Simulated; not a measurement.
Compressing CaZn2P2: a fit and a missing row

CaZn2P2, P-3m1, a = 4.013 Å, c = 6.813 Å. The structure is a COD entry; whether it is the stable form wasn't checked. The program: r2SCAN, PAW, 500 eV, Γ-centred 12×12×4 mesh on 5 atoms, Gaussian smearing 0.02 eV; no spin polarisation. Shape and atoms are relaxed at each volume; pressure is positive in compression.

| V (Å³/atom) | P (GPa) |
| --- | --- |
| 16.724 | 12.31 |
| 17.294 | ? |
| 17.865 | 5.20 |
| 18.435 | 2.40 |
| 19.005 | 0.00 |
| 19.575 | -2.06 |
| 20.145 | -3.83 |
| 20.905 | -5.79 |

Problem. Take V0 = 19.005 Å³/atom, fit the third-order Birch–Murnaghan form to the other rows, and predict the missing pressure.

Solution. With the Eulerian strain f = ½[(V0/V)^(2/3) − 1] and y = P/[3f(1 + 2f)^(5/2)], the form is the line y = B0 + 1.5 B0 (B0′ − 4) f. Rows (f, y): 0.04449, 74.5; 0.02105, 74.3; 0.01025, 74.2; -0.00975, 74.0; -0.01905, 73.9; -0.03077, 73.5. Means f = 0.002703, y = 74.067; Σ(Δf)² = 0.003888, ΣΔfΔy = 0.04682; the slope is their ratio. y = 74.03 + 12.04 f GPa, so B0 = 74.0 GPa and B0′ = 4 + 2 × (12.04)/(3 × 74.03) = 4.11. At V = 17.294, f = 0.03246, y = 74.42 and P = 8.48 GPa. The run gave 8.48 GPa, the same to the digits shown.

Wall time of the runs with 5 atoms in the input, where recorded: r2SCAN fixed-volume relaxation (7 runs), 89 s to 2.1 min each; r2SCAN cell relaxation, 2.9 min. They ran on one thread of Arm Neoverse V1. The times give a sense of scale, and aren't a controlled comparison. The hosts were shared, and the program was a development build.
